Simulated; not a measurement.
This input for EuMg₂Bi₂ was spoiled on purpose:

```yaml
crystal:
  lattice:
    - [4.844655632431, 0.0, 0.0]
    - [-2.422327816216, 4.195594850273, 0.0]
    - [0.0, 0.0, 7.9130588463]
  atoms:
    - { symbol: Eu, position: [0.0, 0.0, 0.0], spin: 7.0 }
    - { symbol: Mg, position: [0.6666666666667, 0.3333333333333, 0.6272173469] }
    - { symbol: Mg, position: [0.3333333333333, 0.6666666666667, 0.3727826531] }
    - { symbol: Bi, position: [0.6666666666667, 0.3333333333333, 0.2489373421] }
    - { symbol: Bi, position: [0.3333333333333, 0.6666666666667, 0.7510626579] }
basis:
  ecutwfc: 420
  ecutrho_ratio: 0
kpoints:
  mp_grid: { grid: [6, 6, 4] }
hamiltonian:
  xc: pbe
  hubbard: { sites: [{ species: Eu, l: f, u_eff: 6.0 }] }
scf:
  occupations: { method: gaussian, width: 0.05 }
  max_iter: 60
output:
  forces: true
  stress: true
magnetization:
  spin_polarized: true
```

Launched as:
```sh
dft run input.yaml --threads 4 --pin off --max-ram 7168MiB --backend cpu --events-out ev --progress --plain --runs-dir out
```

Problem. What is wrong with it?

Solution. A density cutoff under the waves'. Against the sound input: basis.ecutrho_ratio: 4 → 0 (the cap on iterations is only a precaution).

What the program printed:

```
Error: invalid value for `basis.ecutrho_ratio`: must be in [1, 1024]; got 0
```

The input was refused before any iteration. It ran for 0.1 s on 4 threads of Arm Neoverse V2, on a shared host, peak memory 0.093 GiB. The run before the change (PBE+U (U_eff = 6 eV on Eu 4f), 420 eV, 6×6×4 mesh) gave:

```tsv
run	P (GPa)	gap on the mesh (eV)	cell moment (μB)	largest force component (eV/Å)
sound	0.0	0.19	7.00	0.001
```

The two runs also differ in their start: the sound one had the moments 7.66, 0.00, 0.00, 0.00, 0.00 μB typed, and went on from the state of an earlier run.

The chain of runs began from a measured cell (COD), expanded in volume.

Of that run: The run wasn't fully tested for a lower electronic state. Spin–orbit coupling shifts the heavy anion's p levels by more than this gap and may close it. Only parallel moments were tried, so the real magnetic order may be another.
